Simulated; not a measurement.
# Two-dimensional strain map in CdS

The calculation used an electronic-structure code, DFT PBE, scalar-relativistic, plane waves, PAW. Cutoff 420 eV, Γ-centred 8×8×8 k-points, Gaussian smearing of 0.05 eV. No spin polarisation. Energies are free energies at this smearing, counted from the undisturbed cell; pressure is positive in compression.

The starting cell (as given, not relaxed at this level; it stands at 3.3 GPa; this zinc-blende form isn't the usual structure):

```
Cd S
1.0
     0.00000    2.91000    2.91000
     2.91000    0.00000    2.91000
     2.91000    2.91000    0.00000
Cd S
1 1
Direct
  0.00000 0.00000 0.00000
  0.75000 0.75000 0.75000
```

The cell is strained by p along both x and y and by q along z, fractional coordinates fixed. Points are written (p, q).

p was sampled at -0.080, -0.040, 0.000, 0.040, 0.080 and q at -0.080, -0.040, 0.000, 0.040, 0.080.

Where on the computed points is the energy highest, and how high?

At (-0.080, -0.080): 511.4 meV/atom.

Away from (0, 0), which computed point is lowest?

(0.000, 0.040): -10.8 meV/atom.

The map, in meV/atom:

| p \ q | -0.080 | -0.040 | 0.000 | 0.040 | 0.080 |
| --- | --- | --- | --- | --- | --- |
| -0.080 | 511.4 | 360.0 | 243.8 | 160.0 | 105.8 |
| -0.040 | 239.1 | 144.9 | 77.7 | 35.6 | 16.5 |
| 0.000 | 81.3 | 30.2 | 0.0 | -10.8 | -3.8 |
| 0.040 | 12.4 | -6.6 | -9.4 | 2.9 | 29.1 |
| 0.080 | 11.7 | 16.4 | 33.7 | 62.6 | 102.5 |

Time and hardware: 25 of the runs behind this (PBE single point; inputs of 2 atoms) took 2.1 to 6.2 s of wall time each (median 4.2 s), on one thread of Arm Neoverse V1. Launch command: `dft run input.yaml --threads 1 --pin off --max-ram 2560MiB --backend cpu --events-out ev --progress --plain --runs-dir out`. The hosts were shared, and the program was a development build.
